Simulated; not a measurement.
## Pressure against volume in GeF2

The structure comes from a generated guess, relaxed at this level; another structure or a mixture of phases may lie lower.

These are results of an electronic-structure code, DFT PBE, scalar-relativistic, plane waves, PAW, not measurements. Cutoff 420 eV, Γ-centred 6×6×6 mesh (3-atom cell), Gaussian smearing of 0.02 eV, no spin polarisation.

```cif
data_structure
_symmetry_space_group_name_H-M 'P 1'
_symmetry_Int_Tables_number 1
_cell_length_a 3.9179
_cell_length_b 3.9179
_cell_length_c 3.9179
_cell_angle_alpha 60.000
_cell_angle_beta 60.000
_cell_angle_gamma 60.000
_cell_volume 42.53
loop_
_atom_site_label
_atom_site_type_symbol
_atom_site_fract_x
_atom_site_fract_y
_atom_site_fract_z
_atom_site_occupancy
Ge1 Ge 0.50000 0.50000 0.50000 1
F1 F 0.25000 0.25000 0.25000 1
F2 F 0.75000 0.75000 0.75000 1
```

The cell was set to several volumes, with shape and atoms relaxed at each where symmetry leaves them free. Pressure is positive in compression, and energies count from the lowest row.

```
row  V (Å³/atom)  P (GPa)  ΔE (meV/atom)  gap on mesh (eV)
  1       12.474    14.14           67.0              3.79
  2       12.900     9.69           35.5              3.80
  3       13.325        ?              ?                 ?
  4       13.750     2.72            3.5              3.81
  5       14.175     0.01            0.0              3.81
  6       14.601    -2.30            3.1              3.80
  7       15.026    -4.26           11.9              3.80
  8       15.593    -6.41           30.9              3.78
```

Problem. Find B = −V·ΔP/ΔV from rows 4 and 6 and from rows 1 and 2, and from the two its slope B′ and its value B0 at zero pressure.

Solution. Rows 4 and 6 give −(13.750 + 14.601)/2 × (-2.30 − (2.72))/(14.601 − 13.750) = 83.6 GPa at a mean pressure of 0.21 GPa. Rows 1 and 2 give −(12.474 + 12.900)/2 × (9.69 − (14.14))/(12.900 − 12.474) = 132.5 GPa at a mean pressure of 11.91 GPa. So B′ = (132.5 − 83.6)/(11.91 − (0.21)) = 4.18 and B0 = 83.6 − 4.18 × (0.21) = 82.7 GPa. A third-order Birch–Murnaghan fit to all the energies gives B0 = 83.1 GPa and B′ = 4.5.

Problem. Estimate the pressure and energy of row 3.

Solution. From row 5, V0 = 14.175 × (1 + (0.01)/82.7) = 14.177 Å³/atom. Murnaghan's form P = (B0/B′)·[(V0/V)^B′ − 1] gives (82.7/4.18) × [(14.177/13.325)^4.18 − 1] = 5.85 GPa; the computed pressure is 5.92 GPa, so the estimate is off by -0.07 GPa. The work of compression from row 4, with the mean of the two pressures, gives ΔE = 3.5 + (5.85 + 2.72)/2 × (13.750 − 13.325)/160.2 × 1000 = 14.9 meV/atom (1 eV/Å³ = 160.2 GPa); the computed value is 14.9 meV/atom.

Problem. Fit the gap against pressure through the other rows and estimate it at the computed pressure of row 3.

Solution. Over the 7 rows the mean pressure is 1.9414 GPa and the mean gap is 3.799 eV. The sums of products of deviations are S_xx = 339.4 and S_xy = 0.03351, so the slope is 0.03351/339.4 = 0.00009873 (r = 0.07, rms misfit 0.01 eV). At 5.92 GPa the line gives 3.799 + (0.00009873) × (5.92 − 1.9414) = 3.80 eV. The computed value is 3.81 eV, so the line is off by -0.01 eV, less than the largest miss among the fitted rows (0.02 eV). The rows follow a line poorly: the gap bends, or the lowest transition changes along the series.

Kohn–Sham gaps at this level usually fall short of measured ones. All volumes keep the k mesh of the relaxed cell. A structure relaxed within its symmetry needn't be a true minimum. Another cell of GeF2 relaxed alike, in P2_12_12_1 (a cell as deposited in COD), lies 192 meV/atom lower, so this cell isn't the stable form at this level.

Wall times, where recorded: PBE fixed-volume relaxation (7 runs, 3 atoms), 1.7 to 2 s each on one thread of Intel Xeon 6975P-C (Granite Rapids); PBE cell relaxation (2 runs, 3 to 12 atoms), 10 s to 8.5 min each on one thread of Intel Xeon Platinum 8259CL (Skylake/Cascade Lake). Launch command: `dft run input.yaml --threads 1 --pin off --max-ram 2560MiB --backend cpu --events-out ev --progress --plain --runs-dir out`. This isn't a like-for-like benchmark. The hosts were shared, so the times are rough. The program was a development build.
